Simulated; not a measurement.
The geometry is COD entry 1522617, unchecked; take it as a test cell. It is an old determination, and later ones may differ.

Below is the log of a run of the program.

```
Pt: projections on atomic orbitals take those of the free atom 1s2 2s2 2p6 3s2 3p6 3d10 4s2 4p6 4d10 4f14 5s2 5p6 5d9 6s1, of charge +0.00 (hamiltonian.pseudopotentials.projection_atoms)
Pb: projections on atomic orbitals take those of the free atom 1s2 2s2 2p6 3s2 3p6 3d10 4s2 4p6 4d10 4f14 5s2 5p6 5d10 6s2 6p2, of charge +0.00 (hamiltonian.pseudopotentials.projection_atoms)
LAPW: plane waves up to 8.962 Å⁻¹, error target 5.0e-4 eV per atom; small_component_spin mean_spin; Pt in spheres of 1.364 Å, 42 of its electrons in bands, Dirac shells []; Pb in spheres of 1.364 Å, 46 of its electrons in bands, Dirac shells []
Engine: dft
Pseudopotentials: kind: all_electron
Pseudopotential: Pt, LAPW, valence charge 42, Koelling and Harmon's equation, gaussian nucleus
Pseudopotential: Pb, LAPW, valence charge 46, Koelling and Harmon's equation, gaussian nucleus
Functional definition: PBE
  parameter kappa = 0.804
  parameter beta = 0.06672455060314922
  exchange = pbe_x(kappa = kappa, mu = beta*pi^2/3)
  correlation = pbe_c(beta = beta)
Crystal: 4 atoms, lattice volume = 85.346 Å³
Basis set: ecut = 305.97745291503634 eV, 1023 PW (Γ), exchange–correlation at level 2
Bands: 106, of which v1, the nominal top of the filled ones, is band 88 counted from 1 (87 counted from 0)
Symmetry: 24 space group operations
Space group: P63/mmc (ITA 194), of the structure as read, at distance tolerance 4.4e-5 Å
k-points: 56 of 700
Non-local potential: Pt, projectors of the file, none
Non-local potential: Pb, projectors of the file, none
Initial density: superposition of atomic densities (chi_scale 0.1, normalization cell, long waves kept (reshape's long-wave potential 0.00 eV rms))
Initial wavefunctions: plane waves of lowest kinetic energy (no species holds an atomic orbital)
Functional: x = pbe(κ = 0.804, μ = 0.2195149727645171), c = pbe(β = 0.06672455060314922)
iter 1 solved again at ethr=7.76e-5 eV; its pass at ethr=1.00e-1 eV (dr2=1.37e-1 eV) is discarded
SCF iter   1: F=—  HF=-2138046.020716 eV  |F-HF|=—  |Δ(HF+E_count)|=         —  Δρ=1.66e-2  dr2=1.37e-1  ethr=7.76e-5  ⟨swp⟩=3.0  Hψ=36381  notcnv=0
preconditioner: auto → LDOS  [metal: Δε(μ)=0.038 eV  Ē_g=18.480 eV  σ=0.050 eV  W_gap=0.19  n_scr=40 (ndim 8)  ℏωp=27.8 eV  f_vac=0.169  D(μ)=2.73/eV (n_scr^D=22)  β→1.0]
iter 2 solved again at ethr=6.40e-6 eV; its pass at ethr=7.76e-5 eV (dr2=1.13e-2 eV) is discarded
SCF iter   2: F=—  HF=-2138045.902212 eV  |F-HF|=—  |Δ(HF+E_count)|=   1.19e-1  Δρ=3.37e-3  dr2=1.13e-2  ethr=6.40e-6  ⟨swp⟩=2.0  Hψ=30341  notcnv=0
SCF iter   3: F=—  HF=-2138045.790788 eV  |F-HF|=—  |Δ(HF+E_count)|=   1.11e-1  Δρ=2.34e-3  dr2=2.75e-3  ethr=6.40e-6  ⟨swp⟩=3.0  Hψ=18830  notcnv=0
SCF iter   4: F=—  HF=-2138045.778813 eV  |F-HF|=—  |Δ(HF+E_count)|=         —  Δρ=8.21e-4  dr2=3.56e-4  ethr=1.56e-6  ⟨swp⟩=2.0  Hψ=17037  notcnv=0
the basis was enlarged: its passes take 312.8 KiB over the memory plan, 1 of 1 planned eigensolver slots
SCF iter   5: F=—  HF=-2138045.778664 eV  |F-HF|=—  |Δ(HF+E_count)|=   1.49e-4  Δρ=2.01e-4  dr2=2.28e-5  ethr=2.02e-7  ⟨swp⟩=2.7  Hψ=17110  notcnv=0
SCF iter   6: F=—  HF=-2138045.778695 eV  |F-HF|=—  |Δ(HF+E_count)|=   3.06e-5  Δρ=3.58e-5  dr2=9.18e-7  ethr=1.30e-8  ⟨swp⟩=3.0  Hψ=17732  notcnv=0
SCF iter   7: F=—  HF=-2138045.778691 eV  |F-HF|=—  |Δ(HF+E_count)|=   3.04e-6  Δρ=1.47e-5  dr2=1.15e-7  ethr=5.22e-10  ⟨swp⟩=3.0  Hψ=17730  notcnv=0
SCF iter   8: F=-2138045.778692 eV  HF=-2138045.778692 eV  |F-HF|=3.73e-9  |Δ(HF+E_count)|=   1.79e-7  Δρ=2.41e-6  dr2=3.10e-9  ethr=6.56e-11  ⟨swp⟩=3.0  Hψ=17836  notcnv=0
SCF 1 converged in 8 iterations: F = -2138045.778692 eV  dr2 = 3.10e-9
NSCF: frozen V_eff on 113 k-points
SCF converged after 8 iterations
Free energy (F): -2138045.778692 eV
Harris-Foulkes:  -2138045.778692 eV  (|F-HF|=3.73e-9)
Internal energy: -2138045.758403 eV  (E = F + TS)
E sigma→0 (E₀):  -2138045.768547 eV
Entropy (-TS):   -0.020288 eV (-5.072 meV/atom)
Fermi energy:    21.157498 eV
--- Per-component energies (eV) ---
  E_band       = -18737.812136
  E_kinetic    = 2447734.767273
  E_xc         = -40555.557177
  E_electrostatic = -4545224.968500  (all electrons and nuclei)
  E_smearing   = -0.020288  (= −TS)
  E_closure    = 0.000000  (closes the sum)
  E_atoms      = -2138028.522365  (free atoms, spherical and without spin; not in F)
  Σ components = -2138045.778692   (vs F -2138045.778692, Δ=0.00e0)
  Basis errors (estimates in eV, not in F): energy 1.6e-4 per atom: plane waves 1.4e-4 (7.8e-5 summed), levels above the bands 1.2e-139, relativity 5.5e-9, radial functions 2.0e-5, core shells 1.7e-7; eigenvalues (radial functions only) 2.1e-6; not estimated: angular momenta, meshes, grids; target (lapw.basis_error) 5.0e-4; muffin-tin radii Pt 1.364 Å, Pb 1.364 Å
--- Forces (eV/Å), atoms counted from 1 ---
  atom   1  Pt    -0.00000000     0.00000000     0.00000000
  atom   2  Pt     0.00000000    -0.00000000     0.00000000
  atom   3  Pb    -0.00000000     0.00000000     0.00000000
  atom   4  Pb    -0.00000000    -0.00000000    -0.00000000
  max |Σ_I F_I| component: 4.63e-18 eV/Å
--- Stress (GPa, compression-positive) ---
        6.688519       0.000000      -0.000000
        0.000000       6.688519       0.000000
       -0.000000       0.000000      33.678527
  P = ⅓ Tr σ = 15.6852 GPa (156.852 kbar)
--- Band table (eV; the first three rows and the last of 56) ---
  k-point 0: bands = ["-376.1578", "-376.1578", "-376.1498", "-376.1498", "-376.1498", "-376.1498", "-376.1291", "-376.1291", "-376.1291", "-376.1291", "-281.3862", "-281.3862", "-281.3862", "-281.3862", "-281.3764", "-281.3764", "-281.3764", "-281.3764", "-281.3560", "-281.3560", "-118.5859", "-118.5836", "-107.5809", "-107.5807", "-107.5767", "-107.5767", "-107.5766", "-107.5766", "-107.5651", "-107.5651", "-107.5651", "-107.5651", "-107.5475", "-107.5475", "-107.5475", "-107.5475", "-76.6194", "-76.6191", "-60.5574", "-60.4866", "-60.4010", "-60.4010", "-60.3956", "-60.3956", "-45.1270", "-45.1270", "-45.1270", "-45.1270", "-45.1123", "-45.1123", "-45.1122", "-45.1122", "-45.1070", "-45.1070", "-45.1070", "-45.1070", "-45.0958", "-45.0957", "-30.9339", "-30.9339", "-30.9292", "-30.9292", "-30.8629", "-30.8497", "2.7583", "3.5011", "3.5011", "4.0351", "4.0351", "4.0824", "4.0824", "4.3291", "4.3291", "4.6233", "8.8643", "14.5524", "14.8666", "16.8645", "16.8645", "18.4123", "18.4123", "18.4843", "18.4843", "18.4929", "18.4929", "18.7850", "19.7685", "23.1535", "24.4699", "24.4699", "26.5550", "26.6955", "26.6955", "27.1322", "27.1322", "28.6415", "29.2994", "30.7672", "30.7672", "30.7701", "31.0728", "33.4068", "33.4068", "34.4262", "35.0214", "35.0214"]
  k-point 1: bands = ["-376.1578", "-376.1578", "-376.1498", "-376.1498", "-376.1498", "-376.1498", "-376.1291", "-376.1291", "-376.1291", "-376.1291", "-281.3862", "-281.3862", "-281.3862", "-281.3862", "-281.3764", "-281.3764", "-281.3764", "-281.3764", "-281.3560", "-281.3560", "-118.5858", "-118.5837", "-107.5809", "-107.5807", "-107.5767", "-107.5767", "-107.5766", "-107.5766", "-107.5651", "-107.5651", "-107.5651", "-107.5651", "-107.5475", "-107.5475", "-107.5475", "-107.5475", "-76.6194", "-76.6191", "-60.5540", "-60.4901", "-60.4008", "-60.4008", "-60.3959", "-60.3959", "-45.1270", "-45.1270", "-45.1270", "-45.1270", "-45.1123", "-45.1123", "-45.1122", "-45.1122", "-45.1070", "-45.1070", "-45.1070", "-45.1070", "-45.0958", "-45.0957", "-30.9337", "-30.9337", "-30.9294", "-30.9294", "-30.8623", "-30.8504", "2.8498", "3.5377", "3.5377", "4.0386", "4.0386", "4.0770", "4.0770", "4.2874", "4.2874", "4.5327", "8.9697", "13.1378", "16.2821", "16.9018", "16.9018", "18.1232", "18.1232", "18.4878", "18.4878", "18.7655", "18.8102", "18.8102", "20.0544", "23.1620", "24.4706", "24.4706", "26.0114", "26.0621", "26.0621", "27.7515", "27.7515", "28.5409", "29.8003", "30.3374", "30.5946", "30.5946", "30.6856", "33.6156", "33.6156", "35.1395", "35.1395", "35.1440"]
  k-point 2: bands = ["-376.1578", "-376.1578", "-376.1498", "-376.1498", "-376.1498", "-376.1498", "-376.1291", "-376.1291", "-376.1291", "-376.1291", "-281.3862", "-281.3862", "-281.3862", "-281.3862", "-281.3764", "-281.3764", "-281.3764", "-281.3764", "-281.3560", "-281.3560", "-118.5855", "-118.5840", "-107.5809", "-107.5807", "-107.5767", "-107.5767", "-107.5766", "-107.5766", "-107.5651", "-107.5651", "-107.5651", "-107.5651", "-107.5475", "-107.5475", "-107.5475", "-107.5475", "-76.6193", "-76.6192", "-60.5442", "-60.5000", "-60.4000", "-60.4000", "-60.3966", "-60.3966", "-45.1270", "-45.1270", "-45.1270", "-45.1270", "-45.1123", "-45.1123", "-45.1122", "-45.1122", "-45.1070", "-45.1070", "-45.1070", "-45.1070", "-45.0958", "-45.0957", "-30.9330", "-30.9330", "-30.9301", "-30.9301", "-30.8604", "-30.8522", "3.1077", "3.6415", "3.6415", "4.0487", "4.0487", "4.0545", "4.0545", "4.1804", "4.1804", "4.2764", "9.2925", "11.7718", "17.0135", "17.0135", "17.4823", "17.7666", "17.7666", "18.6832", "18.6832", "18.6885", "19.0178", "19.0178", "21.0335", "23.2086", "24.4914", "24.4914", "25.1579", "25.3608", "25.3608", "27.7815", "28.4526", "28.4526", "28.6671", "30.0100", "30.1675", "30.1675", "32.2627", "34.1819", "34.1819", "35.3745", "35.3745", "36.6951"]
  k-point 55: bands = ["-376.1578", "-376.1578", "-376.1498", "-376.1498", "-376.1498", "-376.1498", "-376.1291", "-376.1291", "-376.1291", "-376.1291", "-281.3862", "-281.3862", "-281.3862", "-281.3862", "-281.3764", "-281.3764", "-281.3764", "-281.3764", "-281.3560", "-281.3560", "-118.5850", "-118.5845", "-107.5808", "-107.5808", "-107.5767", "-107.5767", "-107.5767", "-107.5767", "-107.5651", "-107.5651", "-107.5651", "-107.5651", "-107.5475", "-107.5475", "-107.5475", "-107.5475", "-76.6192", "-76.6192", "-60.5300", "-60.5142", "-60.3990", "-60.3990", "-60.3978", "-60.3978", "-45.1270", "-45.1270", "-45.1270", "-45.1270", "-45.1123", "-45.1123", "-45.1122", "-45.1122", "-45.1070", "-45.1070", "-45.1070", "-45.1070", "-45.0958", "-45.0958", "-30.9334", "-30.9328", "-30.9326", "-30.9319", "-30.8560", "-30.8557", "3.5017", "3.7787", "3.7871", "3.9239", "3.9588", "3.9637", "4.0785", "4.0926", "4.1170", "4.1283", "11.0805", "11.7310", "16.0906", "16.2339", "17.9161", "18.0743", "18.1377", "18.2279", "18.6733", "18.8019", "18.8912", "18.9589", "20.0291", "20.0849", "20.3551", "20.6900", "24.8573", "27.0818", "28.7286", "29.2980", "29.8690", "29.8856", "30.4305", "30.7100", "31.9724", "32.5198", "33.2930", "33.4875", "37.0046", "37.3666", "37.5736", "38.2205"]
--- Löwdin populations: 4 sites ---
  site symbol       q [e]
     0     Pt     77.8715
     1     Pt     77.8715
     2     Pb     82.0321
     3     Pb     82.0321
  spilling = 0.000602 (of n_electrons = 320.000000)
```

The cell and starting positions:

```
CELL_PARAMETERS angstrom
4.25000 0.00000 0.00000
-2.12500 3.68061 0.00000
0.00000 0.00000 5.45600
ATOMIC_POSITIONS crystal
Pt 0.33333 0.66667 0.25000
Pt 0.66667 0.33333 0.75000
Pb 0.00000 0.00000 0.00000
Pb 0.00000 0.00000 0.50000
```

Parts of the input that the log doesn't repeat:

```yaml
  band_path:
    path:
      - [0.0, 0.0, 0.0]
      - [0.5, 0.0, 0.0]
      - [0.3333333333, 0.3333333333, 0.0]
      - [0.0, 0.0, 0.0]
      - [0.0, 0.0, 0.5]
      - [0.5, 0.0, 0.5]
      - [0.3333333333, 0.3333333333, 0.5]
      - [0.0, 0.0, 0.5]
      - [0.5, 0.0, 0.5]
    npoints: 14
output:
  forces: true
  stress: true
  eigenvalues: true
  fatbands: true
  populations: true
  dos: { projected: true, de: 0.2, e_range: [-14, 8] }
```

Question: Write the input that produced this log.

Answer: 
```yaml
crystal:
  lattice:
    - [4.2500008807, 0.0, 0.0]
    - [-2.1250004404, 3.6806087288, 0.0]
    - [0.0, 0.0, 5.456]
  atoms:
    - { symbol: Pt, position: [0.3333333333, 0.6666666667, 0.25] }
    - { symbol: Pt, position: [0.6666666667, 0.3333333333, 0.75] }
    - { symbol: Pb, position: [0.0, 0.0, 0.0] }
    - { symbol: Pb, position: [0.0, 0.0, 0.5] }
kpoints:
  mp_grid: { grid: [10, 10, 7] }
  band_path:
    path:
      - [0.0, 0.0, 0.0]
      - [0.5, 0.0, 0.0]
      - [0.3333333333, 0.3333333333, 0.0]
      - [0.0, 0.0, 0.0]
      - [0.0, 0.0, 0.5]
      - [0.5, 0.0, 0.5]
      - [0.3333333333, 0.3333333333, 0.5]
      - [0.0, 0.0, 0.5]
      - [0.5, 0.0, 0.5]
    npoints: 14
scf:
  occupations: { method: fermi_dirac, width: 0.05 }
hamiltonian:
  xc: pbe
  pseudopotentials: { kind: all_electron, lapw: { basis_error: 0.0005 } }
output:
  forces: true
  stress: true
  eigenvalues: true
  fatbands: true
  populations: true
  dos: { projected: true, de: 0.2, e_range: [-14, 8] }
```
This is the input that was run; digits and keys that the log doesn't show could differ in an equivalent one.

Time and hardware: the run behind this (4 atoms in its input) took 3.4 min of wall time on one thread (processor not recorded). Launch command: `dft run input.yaml --threads 1 --pin off --max-ram 3072MiB --backend cpu --events-out ev --progress --plain --runs-dir out`. The program was a development build.
